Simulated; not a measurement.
# Point defect: Mn on a Nb site in KNbO₃

These are results of DFT PBEsol, scalar-relativistic, plane waves, PAW, not measurements. Run with 420 eV cutoff, 2×2×2 k-mesh, shifted by half a step, Gaussian smearing of 0.01 eV, collinear spin.

Host crystal, relaxed:

```
K Nb O
1.0
     3.98649    0.00000    0.00000
     0.00000    3.98649    0.00000
     0.00000    0.00000    3.98649
K Nb O
1 1 3
Cartesian
  0.0000 0.0000 0.0000
  1.9932 1.9932 1.9932
  0.0000 1.9932 1.9932
  1.9932 0.0000 1.9932
  1.9932 1.9932 0.0000
```

Supercell of 40 atoms, rows in host cell vectors: 0 -2 0; 2 0 0; 0 0 2. Atoms relax at the host's cell, keeping the symmetry that the supercell leaves at the site. The cell is small, so energies carry finite-size errors of tenths of an eV. The host's Kohn–Sham gap is 1.53 eV.

Defect: Mn on a Nb site, charge 0.

Command:

```bash
dft run input.yaml --threads 4 --pin off --max-ram 6144MiB --backend cpu --events-out ev --progress --plain --runs-dir out
```

The input:

```yaml
crystal:
  lattice:
    - [0.0, -7.9729743133, 0.0]
    - [7.9729743133, 0.0, 0.0]
    - [0.0, 0.0, 7.9729743133]
  atoms:
    - { symbol: K, position: [0.0, 0.0, 0.5] }
    - { symbol: K, position: [0.0, 0.0, 0.0] }
    - { symbol: K, position: [0.5, 0.0, 0.5] }
    - { symbol: K, position: [0.5, 0.0, 0.0] }
    - { symbol: K, position: [0.0, 0.5, 0.5] }
    - { symbol: K, position: [0.0, 0.5, 0.0] }
    - { symbol: K, position: [0.5, 0.5, 0.5] }
    - { symbol: K, position: [0.5, 0.5, 0.0] }
    - { symbol: Mn, position: [0.25, 0.25, 0.25], spin: 4.0 }
    - { symbol: Nb, position: [0.25, 0.25, 0.75] }
    - { symbol: Nb, position: [0.75, 0.25, 0.25] }
    - { symbol: Nb, position: [0.75, 0.25, 0.75] }
    - { symbol: Nb, position: [0.25, 0.75, 0.25] }
    - { symbol: Nb, position: [0.25, 0.75, 0.75] }
    - { symbol: Nb, position: [0.75, 0.75, 0.25] }
    - { symbol: Nb, position: [0.75, 0.75, 0.75] }
    - { symbol: O, position: [0.25, 0.5, 0.25] }
    - { symbol: O, position: [0.25, 0.5, 0.75] }
    - { symbol: O, position: [0.75, 0.5, 0.25] }
    - { symbol: O, position: [0.75, 0.5, 0.75] }
    - { symbol: O, position: [0.25, 0.0, 0.25] }
    - { symbol: O, position: [0.25, 0.0, 0.75] }
    - { symbol: O, position: [0.75, 0.0, 0.25] }
    - { symbol: O, position: [0.75, 0.0, 0.75] }
    - { symbol: O, position: [0.5, 0.25, 0.25] }
    - { symbol: O, position: [0.5, 0.25, 0.75] }
    - { symbol: O, position: [1.0, 0.25, 0.25] }
    - { symbol: O, position: [1.0, 0.25, 0.75] }
    - { symbol: O, position: [0.5, 0.75, 0.25] }
    - { symbol: O, position: [0.5, 0.75, 0.75] }
    - { symbol: O, position: [1.0, 0.75, 0.25] }
    - { symbol: O, position: [1.0, 0.75, 0.75] }
    - { symbol: O, position: [0.25, 0.25, 0.5] }
    - { symbol: O, position: [0.25, 0.25, 0.0] }
    - { symbol: O, position: [0.75, 0.25, 0.5] }
    - { symbol: O, position: [0.75, 0.25, 0.0] }
    - { symbol: O, position: [0.25, 0.75, 0.5] }
    - { symbol: O, position: [0.25, 0.75, 0.0] }
    - { symbol: O, position: [0.75, 0.75, 0.5] }
    - { symbol: O, position: [0.75, 0.75, 0.0] }
  host:
    lattice:
      - [3.9864871567, 0.0, 0.0]
      - [0.0, 3.9864871567, 0.0]
      - [0.0, 0.0, 3.9864871567]
    atoms:
      - { symbol: K, position: [0.0, 0.0, 0.0] }
      - { symbol: Nb, position: [0.5, 0.5, 0.5] }
      - { symbol: O, position: [0.0, 0.5, 0.5] }
      - { symbol: O, position: [0.5, 0.0, 0.5] }
      - { symbol: O, position: [0.5, 0.5, 0.0] }
basis:
  ecutwfc: 420
  xc_grid: 2
kpoints:
  mp_grid: { grid: [2, 2, 2], shift: [0.5, 0.5, 0.5] }
hamiltonian:
  xc: pbesol
scf:
  occupations: { method: gaussian, width: 0.01 }
output:
  forces: true
  stress: false
  eigenvalues: true
  populations: true
  charged_corrections: { defect_position: [0.25, 0.25, 0.25] }
  write_density: true
  write_potential: true
  elf: true
  volumetric_format: npy
magnetization:
  spin_polarized: true
relax:
  adjacent_minimum: "off"
  f_tol: 0.025
  max_steps: 45
```

From the output:

```
Warning: RAYON_NUM_THREADS=4 ignored (pool sized by the plan → 4); use --threads N
Crystal: 40 atoms, lattice volume = 506.829 Å³
Basis set: ecut = 420 eV, 9843 PW (Γ), exchange–correlation on 108×108×108 points (8 copies of the dense FFT grid, shifted against one another)
Bands: 203, of which v1, the nominal top of the filled ones, is band 161 counted from 1 (160 counted from 0)
Symmetry: 48 space group operations
Space group: Pm-3m (ITA 221), of the structure as read, at distance tolerance 8.0e-5 Å
k-points: 1 of 8
relax step   1: F+E_penalty+E_count = -60961.54089654 eV  Δ(F+E_penalty+E_count) = +0.000e0 eV  max|allowed force component| = 5.762e-1 eV/Å  Δτ_max = 0.0000 Å
relax step   2: F+E_penalty+E_count = -60961.56161285 eV  Δ(F+E_penalty+E_count) = -2.072e-2 eV  max|allowed force component| = 2.989e-1 eV/Å  Δτ_max = 0.0929 Å
relax step   3: F+E_penalty+E_count = -60961.61733973 eV  Δ(F+E_penalty+E_count) = -5.573e-2 eV  max|allowed force component| = 1.251e-1 eV/Å  Δτ_max = 0.0452 Å
relax step   4: F+E_penalty+E_count = -60961.62006500 eV  Δ(F+E_penalty+E_count) = -2.725e-3 eV  max|allowed force component| = 5.503e-2 eV/Å  Δτ_max = 0.0062 Å
relax step   5: F+E_penalty+E_count = -60961.62065072 eV  Δ(F+E_penalty+E_count) = -5.857e-4 eV  max|allowed force component| = 2.953e-3 eV/Å  Δτ_max = 0.0016 Å
SCF converged after 7 iterations
Free energy (F): -60961.620651 eV
E sigma→0 (E₀):  -60961.620648 eV
Fermi energy:    8.075995 eV
```

The relaxation gained 0.08 eV in 5 steps. The run took 68 s on 4 threads of Arm Neoverse N1 (shared host), peak memory 1.2 GiB.